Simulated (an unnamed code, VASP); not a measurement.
# NiO2 in VASP and in the unnamed code

```xyz
3
Lattice="2.4048 -1.3880 0.0000 2.4048 1.3880 0.0000 -1.5856 0.0000 4.4641" Properties=species:S:1:pos:R:3 pbc="T T T"
Ni    0.0000    0.0000    0.0000
O     0.0408    0.0000    3.4329
O     3.1831    0.0000    1.0312
```

Change from the starting cell: volume scaled by 0.96.

Alike in both runs: task single point; functional PBEsol; k mesh 11 × 11 × 6; occupations fermi-dirac, width 0.05 eV; collinear spin, ferromagnetic start.

```csv
,VASP,unnamed code
version,VASP 6.6.1,unnamed code
potentials or method,"VASP PAW PBE potentials, release 64 (Ni, O)",unnamed-code PAW
plane-wave cutoff (eV),520,420
valence electrons in the cell,22,30
```

|  | VASP | unnamed code | unnamed code less VASP |
| --- | --- | --- | --- |
| gap on the k mesh at the Fermi level (eV) | 0.68 | 0.71 | +0.028 |
| least direct gap on the mesh (eV) | 0.84 | 0.87 | +0.026 |
| pressure (GPa) | -10.5 | -11.0 | -0.57 |
| largest component of the traceless stress (GPa) | 5.38 | 5.27 | -0.109 |
| rms of the force components (eV/Å) | 0.780 | 0.816 | +0.0357 |
| net moment per atom (μB) | 0.00 | 0.00 | 0.000 |

Atom by atom the forces differ by 0.036 eV/Å (rms over components). With one functional, cell and mesh, what is left measures potentials, basis and numerics. The two sets of potentials don't hold the same shells in valence.

Caveats: the PAW data sets were made with another functional, which shifts forces and pressure a little (VASP); an odd mesh through Γ misses points on the zone boundary, where band edges often lie (VASP); odd divisions of the mesh miss points on the zone boundary, where band edges often lie, so the gap on the mesh can be too wide (unnamed code); the pressure holds a Pulay correction of +1.0 GPa for the finite cutoff (unnamed code); the PAW data sets come from PBE, with cores solved anew for the run's functional, which leaves a small shift of forces and pressure (unnamed code); forces of over 1 eV/Å show positions far from the minimum, so gaps and moduli don't describe the material at rest (unnamed code); the starting moments weren't kept (unnamed code).

Time and hardware:

|  | VASP | unnamed code |
| --- | --- | --- |
| wall time | not given | 15 s |
| run on | 1 core | 1 thread |
| processor | Intel Xeon 6975P-C (Granite Rapids) | Intel Xeon at 2.3 GHz |
| launch command | `mpirun -np 1 vasp_std > vasp.out` | `dft run input.yaml --threads 1 --pin off --max-ram 3584MiB --backend cpu --events-out ev --progress --plain --runs-dir out` |

Each run was timed once on a shared host, so it is rough. A run may also have computed things that aren't shown. The unnamed code was a development build.
